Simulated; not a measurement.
The cell is the one relaxed in the Materials Project (mp-1492), not relaxed further here; entries there can be hypothetical. The listed cell was then made from it by scaling, straining or moving an atom.

An input for CdTe: DFT, PBEsol, all-electron PAW with datasets made for the crystal, scalar-relativistic.

Command: `dft run input.yaml --threads 2 --pin off --max-ram 8192MiB --backend cpu --events-out ev --progress --plain --runs-dir out` The run took 35 s on 2 threads of Arm Neoverse V2, with other jobs on the host, peak memory 1.2 GiB.

```yaml
crystal:
  lattice:
    - [4.5784217607, 0.0, 0.0]
    - [-2.2892108803, 3.965029554, 0.0]
    - [0.0, 0.0, 10.499976]
  atoms:
    - { symbol: Cd, position: [0.0, 0.493627, 0.6666666667] }
    - { symbol: Cd, position: [0.506373, 0.506373, 0.0] }
    - { symbol: Cd, position: [0.493627, 0.0, 0.3333333333] }
    - { symbol: Te, position: [0.0, 0.497123, 0.1666666667] }
    - { symbol: Te, position: [0.502877, 0.502877, 0.5] }
    - { symbol: Te, position: [0.497123, 0.0, 0.8333333333] }
kpoints:
  mp_grid: { grid: [9, 9, 4] }
scf:
  occupations: { method: fermi_dirac, width: 0.03 }
hamiltonian:
  xc: pbesol
  pseudopotentials: { kind: all_electron, datasets: crystal }
output:
  forces: true
  stress: true
  eigenvalues: true
  efg: { contact_densities: true }
```

The results part of the log:

```
SCF 1 converged in 9 iterations: F = -1010914.798350 eV  dr2 = 1.35e-8
  Residual-converged pass: ⟨swp⟩=3.9  Hψ=3225  notcnv=0  max |occ|·‖R‖ = 6.5e-6 eV (tolerance 6.7e-6 eV)  dr2=1.30e-8  dr2_onsite=4.43e-9  max |Δocc| = 2.5e-10
  greatest PAW one-centre occupation: 0.963 electrons in one spin orbital (limit 2), on the Cd atom at site 2 (counted from 0), in its partial waves of l = 2
SCF converged after 9 iterations
Free energy (F): -1010914.798350 eV
Harris-Foulkes:  -1010914.798350 eV  (|F-HF|=5.59e-9)
Internal energy: -1010914.797885 eV  (E = F + TS)
E sigma→0 (E₀):  -1010914.798117 eV
Entropy (-TS):   -0.000465 eV (-0.078 meV/atom)
Past the cutoff: the bands carry plane waves up to 1.75 times it, of which those up to 1.5 times it add -0.000311 eV an atom, each by itself; the spheres take 0.000463 eV an atom off the energy for waves past 1.75 times it
By the cutoff:   a pressure is off by up to 0.007 GPa (1.2 times the spheres' own share and the shells' term, over an atom's volume, and 0.004 GPa: a bound that held against runs at twice the plane waves)
Past the cutoffs: a stress includes 0.0015 GPa for waves and charges beyond them, in addition to the slope of what the spheres take
In the spheres:  the bands' charges fall short by 4.2e-6 e at most (sound up to 1e-3), those of shells solved beside the bands by 3.6e-7 e (sound up to 5e-4)
Fermi energy:    9.839717 eV
--- Per-component energies (eV) ---
  The terms above E_closure are by the made datasets' own strengths, without shells solved beside the bands.
--- Forces (eV/Å), atoms counted from 1 ---
  atom   1  Cd    -0.00183586     0.00317980     0.00000000
  atom   2  Cd    -0.00183586    -0.00317980     0.00000000
  atom   3  Cd     0.00367172    -0.00000000     0.00000000
  atom   4  Te    -0.00317043     0.00549135     0.00000000
  atom   5  Te    -0.00317043    -0.00549135     0.00000000
  atom   6  Te     0.00634087    -0.00000000     0.00000000
  max |Σ_I F_I| component: 1.16e-18 eV/Å
--- Stress (GPa, compression-positive) ---
       -1.816829       0.000000      -0.000000
       -0.000000      -1.816829      -0.000000
       -0.000000      -0.000000      -2.345505
  P = ⅓ Tr σ = -1.9931 GPa (-19.931 kbar)
  It holds what live shells' own plane waves past their cutoff add
--- PAW observables at the nuclei: V_zz in 10²¹ V/m², potentials from the cell's mean, atoms counted from 1 ---
  atom   1  Cd V_zz =    +7.053536   η = 0.4617   by run symmetry: allowed
            electrostatic potential = -7703.103656 V   contact ρ = 1034364.343971 e/Å³
  atom   2  Cd V_zz =    +7.053536   η = 0.4617   by run symmetry: allowed
            electrostatic potential = -7703.103656 V   contact ρ = 1034364.343971 e/Å³
  atom   3  Cd V_zz =    +7.053536   η = 0.4617   by run symmetry: allowed
            electrostatic potential = -7703.103655 V   contact ρ = 1034364.343962 e/Å³
  atom   4  Te V_zz =   -13.669883   η = 0.5422   by run symmetry: allowed
            electrostatic potential = -8645.207296 V   contact ρ = 1466474.771123 e/Å³
  atom   5  Te V_zz =   -13.669883   η = 0.5422   by run symmetry: allowed
            electrostatic potential = -8645.207296 V   contact ρ = 1466474.771123 e/Å³
  atom   6  Te V_zz =   -13.669883   η = 0.5422   by run symmetry: allowed
            electrostatic potential = -8645.207296 V   contact ρ = 1466474.771113 e/Å³
--- Band table (eV; the first three rows and the last of 43) ---
  k-point 0: bands = ["-1.5984", "-0.9871", "-0.9871", "1.3791", "1.3791", "1.5276", "1.5338", "1.5338", "1.5826", "1.6007", "1.6284", "1.6284", "1.6301", "1.6456", "1.6456", "1.6959", "1.7879", "1.7879", "5.8685", "5.8685", "8.0117", "9.2723", "9.2723", "9.2944", "9.2944", "9.4581", "9.7257", "9.8009", "12.2502", "12.2502"]
  k-point 1: bands = ["-1.5499", "-1.2095", "-0.8091", "1.3342", "1.4432", "1.5163", "1.5295", "1.5438", "1.5628", "1.6035", "1.6195", "1.6218", "1.6276", "1.6346", "1.6714", "1.7015", "1.7449", "1.8463", "5.2723", "6.7115", "8.1102", "8.7331", "8.8100", "9.2697", "9.3219", "9.4368", "9.6798", "10.7115", "12.0036", "12.3405"]
  k-point 2: bands = ["-1.4121", "-1.4121", "-0.7403", "1.3182", "1.5085", "1.5107", "1.5107", "1.5367", "1.5367", "1.6106", "1.6106", "1.6211", "1.6211", "1.6369", "1.6806", "1.7177", "1.7177", "1.8783", "5.0508", "7.6931", "7.6931", "8.3926", "8.3926", "9.2676", "9.3803", "9.3803", "9.8397", "11.4902", "11.4902", "12.3630"]
  k-point 42: bands = ["-0.8912", "-0.8912", "-0.8816", "1.3913", "1.5554", "1.5554", "1.5747", "1.5747", "1.5772", "1.6021", "1.6538", "1.6538", "1.6739", "1.6739", "1.6853", "1.9263", "2.1051", "2.1051", "5.0883", "6.0683", "6.0683", "7.1819", "7.1819", "7.3529", "7.3529", "8.3112", "9.1581", "12.2611", "12.2611", "12.4461"]
```
